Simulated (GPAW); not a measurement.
Sn2Pt:

```
Pt Sn
1.0
     0.00000    3.21250    3.21250
     3.21250    0.00000    3.21250
     3.21250    3.21250    0.00000
Pt Sn
1 2
Direct
  0.00000 0.00000 0.00000
  0.75000 0.75000 0.75000
  0.25000 0.25000 0.25000
```

```yaml
Program: GPAW 26.7.0
Task: relaxation of cell and atoms
Functional: PBEsol
Dispersion: D3(BJ)
Potentials_or_basis: PAW data sets generated in the run's folder for this functional
Cutoff: 600 eV
Basis: pw
k_mesh: 7 × 7 × 7
Occupations: fermi-dirac, width 0.05 eV
Spin: no spin polarisation
```

At the start: pressure -2.3 GPa; volume 22.10 Å³/atom.

Question: How do energy, volume and symmetry change on relaxing?

Answer: Over 3 steps the energy falls by 3.1 meV/atom and the volume is 21.66 Å³/atom (-2.0 %); space group Fm-3m (No. 225, to 0.05 Å).

The path:
| step | energy change (eV) | largest force (eV/Å) | pressure (GPa) | volume (Å³) |
| --- | --- | --- | --- | --- |
| 1 | 0.0000 | 0.0000 | -2.28 | 66.31 |
| 2 | -0.0038 | 0.0000 | -1.78 | 66.01 |
| 3 | -0.0094 | 0.0000 | 0.05 | 64.98 |

Final structure:
```xyz
3
Lattice="0.0000 3.1910 3.1910 3.1910 0.0000 3.1910 3.1910 3.1910 0.0000" Properties=species:S:1:pos:R:3 pbc="T T T"
Pt    0.0000    0.0000    0.0000
Sn    4.7865    4.7865    4.7865
Sn    1.5955    1.5955    1.5955
```

Caveat: the real-space grid changes only in steps as the cell moves; pairwise dispersion overbinds metals, which lowers pressure and volume.

Timing: a run of the PBEsol+D3(BJ) cell relaxation behind this (3 atoms in its input) took 1.9 min on one thread of Arm Neoverse V1. The host was shared with other jobs.
